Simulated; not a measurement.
A 10-atom cell of LiTaO3 (R3c) from a materials database, relaxed with r2SCAN. It is trigonal, R3c (No. 161); conventional cell a = 5.137 Å, c = 13.800 Å, 10.51 Å³ an atom. Li is surrounded by 6 O at 2.04–2.28 Å; Ta is surrounded by 6 O at 1.91–2.07 Å; O is surrounded by 2 Ta at 1.91–2.07 Å and 2 Li at 2.04–2.28 Å.

The axes x, y and z are those of this cell:
```xyz
10
Lattice="2.5683 1.4828 4.6001 -2.5683 1.4828 4.6001 0.0000 -2.9656 4.6001" Properties=species:S:1:pos:R:3 pbc="T T T"
Li    0.0000    0.0000    9.8981
Li    0.0000    0.0000    2.9980
Ta    0.0000    0.0000    0.0040
Ta    0.0000    0.0000    6.9041
O     1.0037    1.3190    5.9537
O     1.5646   -0.1638    8.2538
O    -0.6405    1.4368    8.2538
O    -0.9241   -1.2731    8.2538
O     0.6405   -1.5287    5.9537
O    -1.6442    0.2097    5.9537
```

Unstrained: The PBE gap is indirect, 3.916 eV (k = (0.146, 0.146, 0.177) to Γ), below the direct gap of 3.941 eV at Γ. The r2SCAN gap is indirect, 4.355 eV (k = (0.146, 0.146, 0.177) to Γ), below the direct gap of 4.381 eV at Γ. The HSE06 gap is indirect, 5.422 eV (k = (0.146, 0.146, 0.177) to Γ), below the direct gap of 5.447 eV at Γ. Meshes: PBE 6×6×6, r2SCAN 6×6×6, HSE06 4×4×4. Strains are changes of length per length. After each strain the atoms were relaxed again with r2SCAN in this cell and within any symmetry left, so distortions that break it or need a larger cell weren't tested; points keep the names that they have in the unstrained zone. Spin-unpolarised throughout; all numbers are computed.

Task: Estimate what uniaxial -3.0 % along z, other directions held does to the gap.

Result: PBE: the gap goes from 3.916 to 4.036 eV (+0.121 eV); the edges go from (0.146, 0.146, 0.177) → Γ to (0.156, 0.156, 0.208) → (-0.062, -0.062, 0.021). r2SCAN: the gap goes from 4.355 to 4.479 eV (+0.124 eV); the edges go from (0.146, 0.146, 0.177) → Γ to (0.156, 0.156, 0.208) → (-0.062, -0.062, 0.021). HSE06: the gap goes from 5.422 to 5.552 eV (+0.131 eV); the edges go from (0.146, 0.146, 0.177) → Γ to (0.156, 0.156, 0.208) → (-0.062, -0.062, 0.021). The r2SCAN energy rises by 8.7 meV an atom.

Task: Estimate what uniaxial -2.0 % along z, other directions held does to the gap.

Result: PBE: the gap goes from 3.916 to 3.995 eV (+0.080 eV); the edges go from (0.146, 0.146, 0.177) → Γ to (0.156, 0.156, 0.203) → (-0.047, -0.047, 0.016). r2SCAN: the gap goes from 4.355 to 4.437 eV (+0.082 eV); the edges go from (0.146, 0.146, 0.177) → Γ to (0.156, 0.156, 0.203) → (-0.047, -0.047, 0.016). HSE06: the gap goes from 5.422 to 5.509 eV (+0.087 eV); the edges go from (0.146, 0.146, 0.177) → Γ to (0.156, 0.156, 0.203) → (-0.047, -0.047, 0.016). The r2SCAN energy rises by 3.8 meV an atom.

Task: Estimate what uniaxial +2.0 % along z, other directions held does to the gap.

Result: PBE: the gap goes from 3.916 to 3.857 eV (-0.059 eV); the edges go from (0.146, 0.146, 0.177) → Γ to (1/8, 0.146, 0.146) → Γ. r2SCAN: the gap goes from 4.355 to 4.293 eV (-0.062 eV); the edges go from (0.146, 0.146, 0.177) → Γ to (1/8, 0.146, 0.146) → Γ. HSE06: the gap goes from 5.422 to 5.356 eV (-0.066 eV); the edges go from (0.146, 0.146, 0.177) → Γ to (1/8, 0.146, 0.146) → Γ. The r2SCAN energy rises by 3.6 meV an atom.

Task: Apply uniaxial +3.0 % along z, other directions held. How far does the gap move, against the unstrained cell?

Result: PBE: the gap goes from 3.916 to 3.834 eV (-0.081 eV); the edges go from (0.146, 0.146, 0.177) → Γ to (-0.135, -1/8, -0.115) → Γ. r2SCAN: the gap goes from 4.355 to 4.268 eV (-0.087 eV); the edges go from (0.146, 0.146, 0.177) → Γ to (-0.135, -1/8, -0.115) → Γ. HSE06: the gap goes from 5.422 to 5.330 eV (-0.092 eV); the edges go from (0.146, 0.146, 0.177) → Γ to (-0.135, -1/8, -0.115) → Γ. The r2SCAN energy rises by 8.1 meV an atom.

Task: Estimate what uniaxial +1.0 % along z, other directions held does to the gap.

Result: PBE: the gap goes from 3.916 to 3.884 eV (-0.032 eV). r2SCAN: the gap goes from 4.355 to 4.322 eV (-0.033 eV). HSE06: the gap goes from 5.422 to 5.386 eV (-0.035 eV). The r2SCAN energy rises by 0.9 meV an atom.

Task: Apply uniaxial -1.0 % along z, other directions held. How far does the gap move, against the unstrained cell?

Result: PBE: the gap goes from 3.916 to 3.955 eV (+0.039 eV). r2SCAN: the gap goes from 4.355 to 4.396 eV (+0.041 eV). HSE06: the gap goes from 5.422 to 5.465 eV (+0.043 eV). The r2SCAN energy rises by 1.0 meV an atom.

No spin-orbit coupling is included; it can move band edges with weight on the heavy atoms by tenths of an eV.

Where an edge lies off the special points, it is a point of the mesh or the k point where a search put PBE's edge or least direct gap, reused for the other functionals, whose own edges may lie a little apart.

Coordinates of k points refer to the reciprocal vectors of the primitive cell of the runs.

The meshes of the hybrids are coarse, so their gaps aren't converged to the digits shown.

Wall times with 10 atoms in the input: PBE single point (7 runs), 5.4 to 6.8 s each on 2 threads; r2SCAN single point (7 runs), 11 to 13 s each on 2 threads; HSE06 single point (7 runs), 34 to 62 s each on one NVIDIA H100 GPU, with 2 threads. They ran on 2 threads of AMD EPYC 7R13 (Zen 3), plus one NVIDIA H100 GPU for 7 of the runs. The times give a sense of scale, and aren't a controlled comparison. The hosts were shared, so the times are rough. The program was a development build.
